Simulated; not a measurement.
**ZnAg: a workflow**

**What was measured.** A cell as deposited of cubic ZnAg (space group Pm-3m), temperature not stated, from the Crystallography Open Database (1963), has a = 3.156 Å and 15.72 Å³/atom.

Computed with an electronic-structure code (plane waves, PAW, 420 eV cutoff): PBE, scalar-relativistic, no spin polarisation, 10×10×10 k-mesh, Gaussian smearing of 0.05 eV. The datasets are the program's generated set soft_2.

The chain of runs began from a cell as deposited in COD, expanded in volume.

Starting cell, 1 % over the database's volume:

```
CELL_PARAMETERS angstrom
3.16649 0.00000 0.00000
0.00000 3.16649 0.00000
0.00000 0.00000 3.16649
ATOMIC_POSITIONS crystal
Zn 0.50000 0.50000 0.50000
Ag 0.00000 0.00000 0.00000
```

The first steps of the search for zero pressure:

| run | level | k-mesh | kind | V (Å³/atom) | P (GPa) | gap on the mesh (eV) |
| --- | --- | --- | --- | --- | --- | --- |
| 1 | PBE | 10×10×10 | fixed cell | 15.87 | 1.5 | metal |

At which volume does PBE reach zero pressure?

16.12 Å³/atom, about 1.6 % over the start.

The steps that followed:

| run | level | k-mesh | kind | V (Å³/atom) | P (GPa) | E − E(final) (meV/atom) | gap on the mesh (eV) |
| --- | --- | --- | --- | --- | --- | --- | --- |
| 2 | PBE | 10×10×10 | fixed cell | 16.03 | 0.5 | 0.1 | metal |
| 3 | PBE | 10×10×10 | fixed cell | 16.12 | 0.0 | 0.0 | metal |

The cell is relaxed to zero pressure at this level.

The final structure (symmetry read at 0.01 Å). Symmetry: Pm-3m, No. 221, cubic system. Conventional cell: a = 3.183 Å, b = 3.183 Å, c = 3.183 Å, α = 90.00°, β = 90.00°, γ = 90.00°. Zn (site symmetry m-3m) has 8 Ag at 2.76 Å as nearest neighbours. Around Ag (site symmetry m-3m) lie 8 Zn at 2.76 Å. (Neighbours are counted to 15 % beyond the shortest distance.)

```csv
atom,site,symmetry,x,y,z
Zn,1b,m-3m,0.5000,0.5000,0.5000
Ag,1a,m-3m,0.0000,0.0000,0.0000
```

At the final geometry the gap, band path included, is zero (metallic). The equation of state gives B0 = 93 GPa and B0′ = 5.7. Against the elements' standard states, run alike and uncorrected, the formation energy is -0.04 eV/atom. 

**Reading the result.**

The calculation's cell holds 31 valence electrons, an odd number. Without magnetic order each band takes two, so one stays part-filled and the crystal must be a metal.

**Comparison.** The computed cell (3.183 Å, 16.12 Å³/atom) differs from the database's by +2.6 % in volume, about +0.9 % in length. PBE usually overestimates volumes by a few per cent. The static lattice also lacks zero-point motion and thermal expansion, roughly 0.8 to 2.1 % in volume at 300 K (room temperature assumed) by Grüneisen's rule, γ·3k_BT/(B0·V0) with γ of 1 to 2.5, so its own overestimate is larger than the figure.

Timing: 8 of the runs behind this (PBE single point; inputs of 2 atoms) needed 1.1 to 10 s of wall time each (median 1.2 s), on 2 threads of Arm Neoverse V1. Launch command: `dft run input.yaml --threads 2 --pin off --max-ram 2662MiB --backend cpu --events-out ev --progress --plain --runs-dir out`. The hosts were shared with other jobs. The program was a development build.
